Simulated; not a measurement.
# YMoClO4 at fixed geometry

The system is YMoClO4, a crystal from a database, its volume scaled a little. Wanted, at the geometry given: its forces and stress, its levels, and how its atoms share the electrons.

Method: DFT, PBE, no spin polarisation, plane waves, PAW.

**1. The system as given**

It takes space group C2/m (No. 12, monoclinic). The conventional cell has a = 10.234 Å, b = 7.237 Å, c = 6.844 Å, α = 90.00°, β = 107.13°, γ = 90.00°. Around Y (site symmetry m) lie 6 O at 2.29 to 2.58 Å and 2 Cl at 2.71 to 2.75 Å. Cl (site symmetry m) is surrounded by 2 Y at 2.71 to 2.75 Å. Mo (site symmetry m) is surrounded by 4 O at 1.74 to 1.79 Å. Around O (site symmetry m) lie 1 Mo at 1.74 Å and 1 Y at 2.33 Å. Around O (site symmetry m) lie 1 Mo at 1.75 Å and 1 Y at 2.32 Å. O (site symmetry 1) has 1 Mo at 1.79 Å and 2 Y at 2.29 to 2.58 Å as nearest neighbours.

As a file:

```xyz
14
Lattice="5.1168 3.6187 0.0000 5.1168 -3.6187 0.0000 2.0158 0.0000 -6.5404" Properties=species:S:1:pos:R:3 pbc="T T T"
Y     4.0555    0.0000   -5.8185
Y     8.1939    0.0000   -0.7219
Cl    0.5795    0.0000   -1.5552
Cl   11.6699    0.0000   -4.9852
Mo    4.2590    0.0000   -1.7607
Mo    7.9904    0.0000   -4.7797
O     4.1031    0.0000   -3.4913
O     8.1463    0.0000   -3.0491
O     6.2967    0.0000   -5.2127
O     5.9527    0.0000   -1.3277
O     8.8570   -1.3686   -5.5384
O     3.3924   -1.3686   -1.0020
O     3.3924    1.3686   -1.0020
O     8.8570    1.3686   -5.5384
```

Its first density is an earlier solution for the same cell, read from a checkpoint.

**2. The run**

input.yaml

```yaml
crystal:
  lattice:
    - [5.116775, 3.618679, 0.0]
    - [5.116775, -3.618679, 0.0]
    - [2.015839, 0.0, -6.540385]
  atoms:
    - { symbol: "Y", position: [0.22105, 0.22105, 0.88962] }
    - { symbol: "Y", position: [0.77895, 0.77895, 0.11038] }
    - { symbol: Cl, position: [0.00979, 0.00979, 0.23778] }
    - { symbol: Cl, position: [0.99021, 0.99021, 0.76222] }
    - { symbol: Mo, position: [0.36315, 0.36315, 0.2692] }
    - { symbol: Mo, position: [0.63685, 0.63685, 0.7308] }
    - { symbol: O, position: [0.2958, 0.2958, 0.5338] }
    - { symbol: O, position: [0.7042, 0.7042, 0.4662] }
    - { symbol: O, position: [0.4583, 0.4583, 0.797] }
    - { symbol: O, position: [0.5417, 0.5417, 0.203] }
    - { symbol: O, position: [0.50958, 0.88778, 0.8468] }
    - { symbol: O, position: [0.11222, 0.49042, 0.1532] }
    - { symbol: O, position: [0.49042, 0.11222, 0.1532] }
    - { symbol: O, position: [0.88778, 0.50958, 0.8468] }
  symmetry: { tolerance: 0.0003 }
kpoints:
  mp_grid: { grid: [5, 5, 4], shift: [0, 0, 0] }
  band_path:
    path:
      - [0.0, 0.0, 0.0]
      - [0.38691783, -0.38691783, 0.0]
      - [-0.38691783, -0.61308217, 0.0]
      - [-0.5, -0.5, 0.0]
      - [0.0, 0.0, 0.0]
      - [-0.5, -0.5, -0.5]
      - [-0.32661703, -0.67338297, -0.5]
      - [0.32661703, -0.32661703, -0.5]
      - [0.0, 0.0, -0.5]
      - [0.0, 0.0, 0.0]
      - [0.0, -0.5, -0.5]
    npoints: 7
magnetization:
  spin_polarized: false
scf:
  occupations: { method: fermi_dirac }
  lower_state_search: "off"
  max_iter: 200
hamiltonian:
  pseudopotentials: { kind: paw }
  xc: pbe
basis:
  ecutwfc: 420
  fft_grid_basis: typed
output:
  forces: true
  stress: true
  eigenvalues: true
  populations: true
  elf: true
  write_potential: true
  volumetric_format: npy
  dos:
    e_range: [-12, 8]
    de: 0.05
    projected: { site_lists: { Cl: [Cl], Mo: [Mo], O: [O], "Y": ["Y"] } }
checkpoint:
  read: saved_state
```

Command:

```
dft run input.yaml --threads 1 --pin off --max-ram 2560MiB --backend cpu --events-out ev --progress --plain --runs-dir out
```

What it wrote:

```text
Warning: checkpoint.read: basis.xc_grid differs: saved 1, current 2 (points along each axis for each point of the dense box; where the key is left out runs that use forces, runs that use the stress, dielectric runs by a finite field, finite-displacement phonons, runs of phonons.displacement_patterns under a GGA or a meta-GGA, phonons by method: dfpt, dielectric runs by the response, runs on support functions, runs on PAW files under a meta-GGA or a hybrid on one, runs at kind: all_electron or under a hybrid on a GGA, runs under a text's formulas of a gradient, and runs on PAW files that evaluate rPW86 or Becke's exchange or LYP's correlation can take a finer level, which can go by the root key accuracy; a number is taken as typed: the saved number, typed, holds this deck to the state's level, where the deck is accepted there); the SCF iterates at this deck's level from the saved density; a trajectory continued from that state goes on on another energy surface; basis.xc_grid: 1, typed and accepted, keeps it on the saved one
Warning: RAYON_NUM_THREADS=1 ignored (pool sized by the plan → 1); use --threads N
Engine: dft, x86_64-unknown-linux-gnu
Pseudopotentials: kind: paw
Pseudopotential: Y, paw, valence charge 11, recommended cutoff 420 eV (normal), Y.paw
Pseudopotential: Cl, paw, valence charge 7, recommended cutoff 420 eV (normal), Cl.paw
Pseudopotential: Mo, paw, valence charge 14, recommended cutoff 420 eV (normal), Mo.paw
Pseudopotential: O, paw, valence charge 6, recommended cutoff 420 eV (normal), O.paw
Functional definition: PBE
  parameter kappa = 0.804
  parameter beta = 0.06672455060314922
  exchange = pbe_x(kappa = kappa, mu = beta*pi^2/3)
  correlation = pbe_c(beta = beta)
Crystal: 14 atoms, lattice volume = 242.203 Å³
Basis set: ecut = 420 eV, 4773 PW (Γ), exchange–correlation on 90×90×96 points (8 copies of the dense FFT grid, shifted against one another)
Bands: 70, of which v1, the nominal top of the filled ones, is band 56 counted from 1 (55 counted from 0)
Symmetry: 4 space group operations
Space group: C2/m (ITA 12), of the structure as read, at distance tolerance 1.9e-3 Å
k-points: 33 of 100
Non-local potential: Y, projectors of the file, l = 0: 3, l = 1: 2, l = 2: 2, l = 3: 1
Non-local potential: Cl, projectors of the file, l = 0: 2, l = 1: 2, l = 2: 2
Non-local potential: Mo, projectors of the file, l = 0: 3, l = 1: 2, l = 2: 2, l = 3: 1
Non-local potential: O, projectors of the file, l = 0: 2, l = 1: 2, l = 2: 1
PAW form: soft (Blöchl's): semilocal exchange-correlation on the pseudo side does not see the compensation charge
PAW one-centre angular grid: Y, 590 points (default); XC on 64 Gauss nodes
PAW one-centre angular grid: Cl, 110 points (default); XC on 64 Gauss nodes
PAW one-centre angular grid: Mo, 590 points (default); XC on 64 Gauss nodes
PAW one-centre angular grid: O, 110 points (default); XC on 64 Gauss nodes
Initial density: read from a saved state, or passed on in memory by an earlier SCF of this step, an earlier step, the calling program or the single point that the run made first
Initial wavefunctions: pseudopotential atomic-orbital guess
Functional: x = pbe(κ = 0.804, μ = 0.2195149727645171), c = pbe(β = 0.06672455060314922)
iter 1 solved again at ethr=6.07e-7 eV; its pass at ethr=3.10e-3 eV (dr2=6.80e-4 eV) is discarded
SCF iter   1: F=—  HF=-24323.494728 eV  |F-HF|=—  |Δ(HF+E_count)|=         —  Δρ=5.31e-4  dr2=5.94e-4  ethr=6.07e-7  ⟨swp⟩=3.2  Hψ=14321  notcnv=0
preconditioner: auto → Resta (q_TF=auto, 2.399 Å⁻¹)  ε∞=4.2  [insulator: Δε(μ)=2.747 eV  Ē_g=12.878 eV  σ=0.100 eV  W_gap=1.00  n_scr=54 (ndim 8)  ℏωp=22.9 eV  f_vac=0.127  D(μ)=0.00/eV (n_scr^D=0)  ε∞_Penn≈4.2]
SCF iter   2: F=—  HF=-24323.496645 eV  |F-HF|=—  |Δ(HF+E_count)|=   1.92e-3  Δρ=2.80e-4  dr2=1.34e-4  ethr=5.31e-7  ⟨swp⟩=2.0  Hψ=2852  notcnv=0
SCF iter   3: F=—  HF=-24323.497303 eV  |F-HF|=—  |Δ(HF+E_count)|=   6.58e-4  Δρ=1.68e-4  dr2=7.60e-5  ethr=1.19e-7  ⟨swp⟩=2.0  Hψ=3484  notcnv=0
SCF iter   4: F=—  HF=-24323.497112 eV  |F-HF|=—  |Δ(HF+E_count)|=   1.90e-4  Δρ=4.55e-5  dr2=6.81e-6  ethr=6.79e-8  ⟨swp⟩=2.0  Hψ=3240  notcnv=0
SCF iter   5: F=—  HF=-24323.497118 eV  |F-HF|=—  |Δ(HF+E_count)|=   6.13e-6  Δρ=1.81e-5  dr2=8.03e-7  ethr=6.08e-9  ⟨swp⟩=2.0  Hψ=3366  notcnv=0
SCF iter   6: F=—  HF=-24323.497120 eV  |F-HF|=—  |Δ(HF+E_count)|=   1.05e-6  Δρ=1.53e-5  dr2=5.40e-7  ethr=7.17e-10  ⟨swp⟩=2.0  Hψ=3555  notcnv=0
SCF iter   7: F=-24323.497120 eV  HF=-24323.497120 eV  |F-HF|=2.03e-8  |Δ(HF+E_count)|=   1.76e-7  Δρ=4.33e-6  dr2=4.80e-8  ethr=8.93e-11  ⟨swp⟩=7.5  Hψ=15247  notcnv=0
SCF 1 converged in 7 iterations: F = -24323.497120 eV  dr2 = 4.80e-8
NSCF: frozen V_eff on 71 k-points
SCF converged after 7 iterations
Free energy (F): -24323.497120 eV
Harris-Foulkes:  -24323.497120 eV  (|F-HF|=2.03e-8)
Internal energy: -24323.497119 eV  (E = F + TS)
E sigma→0 (E₀):  -24323.497119 eV
Entropy (-TS):   -0.000001 eV (-0.000 meV/atom)
Fermi energy:    6.361182 eV
--- Per-component energies (eV) ---
  E_band       = -1015.018120
  E_kinetic    = 3206.571627
  E_local      = -9388.570894  (includes V_loc(G=0)·N_el)
  E_nonlocal   = 820.652838
  E_hartree    = 3433.056830
  E_xc         = -1515.789599
  E_vxc        = -1849.321690  (∫ρ·V_xc dr)
  E_paw        = -14633.762281  (= ΣΔE_a)
  E_vpaw       = -670.480267  (= ΣTr[D̂ρ^β])
  E_aug_tail   = 0.019997  (compensation charges beyond the density's cutoff)
  E_ewald      = -6245.675636
  E_smearing   = -0.000001  (= −TS)
  E_closure    = 0.000000  (closes the sum)
  Σ components = -24323.497120   (vs F -24323.497120, Δ=0.00e0)
--- Forces (eV/Å), atoms counted from 1 ---
  atom   1  Y      0.04324469    -0.00000000     0.04146275
  atom   2  Y     -0.04324469     0.00000000    -0.04146275
  atom   3  Cl    -0.01476696     0.00000000     0.04619729
  atom   4  Cl     0.01476696    -0.00000000    -0.04619729
  atom   5  Mo    -0.09089518     0.00000000     0.13373326
  atom   6  Mo     0.09089518     0.00000000    -0.13373326
  atom   7  O     -0.08064401     0.00000000    -0.49617552
  atom   8  O      0.08064401    -0.00000000     0.49617552
  atom   9  O     -0.43622610     0.00000000    -0.09402484
  atom  10  O      0.43622610    -0.00000000     0.09402484
  atom  11  O      0.15781120    -0.35011039    -0.10895492
  atom  12  O     -0.15781120    -0.35011039     0.10895492
  atom  13  O     -0.15781120     0.35011039     0.10895492
  atom  14  O      0.15781120     0.35011039    -0.10895492
  max |Σ_I F_I| component: 5.55e-17 eV/Å
--- Stress (GPa, compression-positive) ---
        2.468957      -0.000000      -0.006810
       -0.000000       2.612318      -0.000000
       -0.006810      -0.000000       2.580224
  P = ⅓ Tr σ = 2.5538 GPa (25.538 kbar)
--- Band table (eV; the first three rows and the last of 33) ---
  k-point 0: bands = ["-56.5737", "-56.5733", "-35.7885", "-35.7800", "-30.9691", "-30.9678", "-30.9077", "-30.8988", "-30.8132", "-30.8129", "-16.1758", "-15.9507", "-15.9182", "-15.8983", "-15.8948", "-15.8773", "-12.4782", "-12.0689", "-11.7941", "-11.6261", "-11.6195", "-11.5927", "-11.4930", "-11.4851", "-7.8767", "-7.6208", "-0.2538", "0.0554", "0.0854", "0.3169", "0.4886", "0.4895", "0.5133", "0.7960", "0.8975", "0.9677", "1.0176", "1.7352", "1.8508", "2.2502", "2.3693", "2.8175", "2.8379", "2.9034", "3.0403", "3.1473", "3.3277", "3.3886", "3.5269", "3.6518", "3.7354", "4.0301", "4.2944", "4.4651", "4.6574", "4.9041", "8.0446", "8.1247", "8.2780", "8.4769", "9.5809", "10.0460", "10.0856", "10.1933", "10.4398", "10.5653", "10.5835", "11.1497", "11.1603", "11.4241"]
  k-point 1: bands = ["-56.5737", "-56.5733", "-35.7885", "-35.7800", "-30.9687", "-30.9679", "-30.9076", "-30.8989", "-30.8135", "-30.8127", "-16.1761", "-15.9597", "-15.9163", "-15.9037", "-15.8946", "-15.8769", "-12.4244", "-12.0381", "-11.7935", "-11.6525", "-11.6262", "-11.5817", "-11.5314", "-11.4971", "-7.8441", "-7.6581", "-0.2444", "0.0491", "0.1600", "0.3272", "0.4328", "0.5037", "0.5084", "0.6302", "0.6477", "1.1877", "1.2415", "1.7915", "1.8422", "2.2858", "2.3054", "2.6368", "2.8313", "2.9358", "2.9972", "3.1423", "3.3980", "3.5085", "3.5180", "3.8019", "3.8138", "4.0066", "4.2744", "4.4766", "4.5941", "4.6185", "7.7871", "8.2125", "8.3802", "8.4139", "9.6561", "9.9633", "10.0926", "10.2124", "10.5271", "10.5352", "11.0500", "11.0871", "11.1399", "11.4433"]
  k-point 2: bands = ["-56.5737", "-56.5733", "-35.7886", "-35.7800", "-30.9682", "-30.9681", "-30.9075", "-30.8990", "-30.8136", "-30.8125", "-16.1764", "-15.9675", "-15.9178", "-15.9064", "-15.8944", "-15.8767", "-12.3621", "-12.0108", "-11.7929", "-11.6475", "-11.6364", "-11.6263", "-11.5440", "-11.5121", "-7.7846", "-7.7223", "-0.1103", "-0.0639", "0.1824", "0.3422", "0.3791", "0.4291", "0.5481", "0.5587", "0.5711", "1.3236", "1.3484", "1.8565", "1.9442", "2.1508", "2.3795", "2.3801", "2.6958", "3.0021", "3.0124", "3.3672", "3.4184", "3.4440", "3.8154", "3.8400", "3.8734", "3.9594", "4.1418", "4.3008", "4.5121", "4.5543", "7.6692", "8.1265", "8.2703", "8.5692", "9.7612", "9.9366", "10.0627", "10.2644", "10.5155", "10.5483", "11.0666", "11.1053", "11.4422", "11.4686"]
  k-point 32: bands = ["-56.5737", "-56.5733", "-35.7867", "-35.7819", "-30.9684", "-30.9680", "-30.9078", "-30.8987", "-30.8134", "-30.8127", "-16.1707", "-15.9835", "-15.9491", "-15.9154", "-15.8768", "-15.8519", "-12.2067", "-12.0641", "-11.8246", "-11.7621", "-11.6773", "-11.5822", "-11.5023", "-11.4968", "-7.8066", "-7.7299", "-0.2404", "-0.1051", "0.1044", "0.2275", "0.3864", "0.5059", "0.6549", "0.6677", "0.9931", "1.1093", "1.3801", "1.8771", "2.1884", "2.3200", "2.5414", "2.6256", "2.6441", "2.8216", "3.1185", "3.1483", "3.4039", "3.4941", "3.5794", "3.5913", "3.8052", "3.8374", "4.0475", "4.2426", "4.2673", "4.3805", "8.1369", "8.3060", "8.4362", "8.4449", "9.5205", "10.0056", "10.0247", "10.2672", "10.3280", "10.3853", "11.0548", "11.1057", "11.2782", "11.4259"]
--- Löwdin populations: 14 sites ---
  site symbol       q [e]
     0      Y      9.8429
     1      Y      9.8429
     2     Cl      7.3638
     3     Cl      7.3638
     4     Mo     12.3192
     5     Mo     12.3192
     6      O      6.5190
     7      O      6.5190
     8      O      6.5448
     9      O      6.5448
    10      O      6.5742
    11      O      6.5742
    12      O      6.5742
    13      O      6.5742
  spilling = 0.004680 (of n_electrons = 112.000000)
```

Wall time 54 s (1 thread of AMD EPYC 7R13 (Zen 3), shared host); peak memory 1 GiB.

**3. How far from equilibrium**

The largest forces, with each atom's nearest neighbour:

```tsv
atom	force (eV/Å)	nearest	distance (Å)	direction
O7	0.503	Mo5	1.74	away from it
O8	0.503	Mo6	1.74	away from it
O9	0.446	Mo6	1.75	away from it
O10	0.446	Mo5	1.75	away from it
O12	0.399	Mo5	1.79	away from it
O14	0.399	Mo6	1.79	away from it
O11	0.399	Mo6	1.79	away from it
O13	0.399	Mo5	1.79	away from it
```

Principal stresses (compression positive): 2.47, 2.58, 2.61 GPa; their mean, the pressure, is 2.55 GPa.

**4. The band path (bands.tsv)**

Levels near the valence-band top on the mesh at the path's corners (eV):

```tsv
point	band 54	band 55	band 56	band 57	band 58	band 59
Γ	-0.44	-0.25	0.00	3.14	3.22	3.37
C	-0.58	-0.43	-0.01	3.34	3.41	3.52
C2	-0.58	-0.43	-0.01	3.34	3.41	3.52
Y2	-0.65	-0.40	-0.02	3.45	3.46	3.46
Γ	-0.44	-0.25	0.00	3.14	3.22	3.37
M2	-0.74	-0.64	-0.49	3.26	3.46	3.48
D	-0.64	-0.59	-0.56	3.20	3.32	3.41
D2	-0.64	-0.59	-0.56	3.20	3.32	3.41
A	-0.61	-0.39	-0.35	2.76	3.22	3.36
Γ	-0.44	-0.25	0.00	3.14	3.22	3.37
L2	-0.63	-0.53	-0.37	3.07	3.28	3.29
```

The same bands between the corners:

```
distance (1/Å)  band 56  band 57
          0.00     0.00     3.14
          0.29     0.00     3.14
          0.58    -0.01     3.26
          0.90     0.00     3.24
          1.24     0.00     3.24
          1.50    -0.02     3.36
          1.58    -0.02     3.41
          1.67    -0.02     3.45
          1.94    -0.02     3.32
          2.22     0.00     3.15
          2.50    -0.13     3.09
          2.80    -0.45     3.26
          3.03    -0.49     3.26
          3.16    -0.53     3.23
          3.29    -0.56     3.20
          3.59    -0.38     3.08
          3.89    -0.51     3.17
          4.15    -0.51     3.16
          4.39    -0.39     2.83
          4.62    -0.34     2.77
          4.83    -0.24     2.91
          5.03     0.00     3.14
          5.31    -0.24     3.05
          5.60    -0.37     3.08
```

**5. Total and projected density of states**

Counts of states in windows (eV from the Fermi level; tetrahedra), total and projected:

```tsv
from	to	total	Cl p	Mo d	O p	Y d
-7.0	-6.0	9.04	0.07	2.62	5.40	0.42
-6.0	-5.0	11.10	0.09	3.59	6.62	0.36
-5.0	-4.0	7.76	0.43	0.32	6.08	0.53
-4.0	-3.0	14.00	2.04	0.24	10.68	0.60
-3.0	-2.0	13.21	4.38	0.10	8.09	0.31
-2.0	-1.0	4.91	3.94	0.02	0.80	0.11
-1.0	0.0	0.00	0.00	0.00	0.00	0.00
0.0	1.0	0.00	0.00	0.00	0.00	0.00
1.0	2.0	4.92	0.03	2.62	1.54	0.48
2.0	3.0	3.07	0.01	1.66	1.17	0.12
3.0	4.0	9.28	0.08	4.08	2.05	1.75
```

On the mesh the valence top lies at -1.45 eV and the conduction bottom at 1.31 eV on this scale.

**6. How the electrons are shared**

By element, from the tables in the log (a charge is positive for electrons lost): Löwdin charges also hold the electrons that the projection spills.

```tsv
element	atoms	Löwdin charge (e)
Y	2	+1.16
Cl	2	-0.36
Mo	2	+1.68
O	8	-0.57 to -0.52
```

Löwdin charges rest on a small set of atomic orbitals that misses 0.5 % of the electrons, so they need not add up to the cell's charge and can differ from Bader's even in sign.

**7. Maps of the fields**

Maps in the plane spanned by b and c at height 0.510 along a (axes of the input's cell), one cell: b runs left to right (19 points from zero), c bottom to top (21 points), 76° apart. Near the nuclei they are pseudo-fields.

Valence density. Ten steps from '0' (0.02 e/Å³) to '9' (7.54 e/Å³), finer at the low end (step k begins (100^(k/10) - 1)/99 of the way up):
```
2111111222111134554
4200012444322246886
5210024676544447998
6310024798756656898
5210013689766765676
3100002467656664444
1000001234444543222
0000000012222332110
0000100000011222100
0001110000001222100
0001111000000122100
0001111100000011100
0001122222210000000
1122233334432100000
3443345556764200001
5665455568996310013
6898545557997420013
6999643345786420013
4788642223454310012
2455421111222111111
1233211111111112322
```

ELF. Ten even steps from '0' (0.01) to '9' (0.85):
```
2001001343100158998
8200015898410169989
9600048999722149638
9710059978834427858
9710038987835743899
7400016999834762488
3000001588722431134
0000000034311110000
0002320000001222100
0013542000001455410
0013442000001466520
0001221000000144310
0000000024420001100
2431022148884000000
7874145259999500004
9998335358689820017
9869723249669940017
9837941138999830006
8989961016898610002
3899851001453100000
0267410000000014651
```

Atoms within 0.2 Å of the plane, in fractions of b and c: O at (0.54, 0.20), O at (0.89, 0.85), O at (0.11, 0.15).

At the density minimum on some short contacts:

```tsv
contact	length (Å)	minimum at (fraction)	density (e/Å³)	ELF
Mo5–O7	1.738	deep in a PAW sphere	–	–
Y1–O11	2.289	0.53	0.389	0.15
Cl3–Y1	2.705	0.53	0.282	0.17
Cl3–O8	3.057	0.55	0.089	0.05
```

**8. Summary of results**

| quantity | value |
| --- | --- |
| largest force | 0.503 eV/Å on O |
| pressure | 2.6 GPa |
| formation energy (elements from separate runs) | -2.53 eV/atom |
| gap (mesh and path) | 2.76 eV, indirect |
| least direct gap | 3.11 eV |

What this shows: It is gapped: 2.76 eV, with the least direct gap at 3.11 eV; within 0.7 eV of the edges the states project mainly on Cl p (67 %) and O p (29 %) below and Mo d (53 %) and O p (31 %) above. A semilocal functional usually gives too small a gap. At the density minimum between Cl and O (3.06 Å) the ELF is 0.05 and the density 0.09 e/Å³, a closed-shell (ionic or weak) contact. Against the elements' reference phases (Y hcp, Cl2 molecule, Mo bcc, O2 molecule; separate runs with the same functional) the formation energy is -2.53 eV per atom, so it holds against falling apart into elements. The atoms are not at rest: the largest force, 0.50 eV/Å, acts on O.
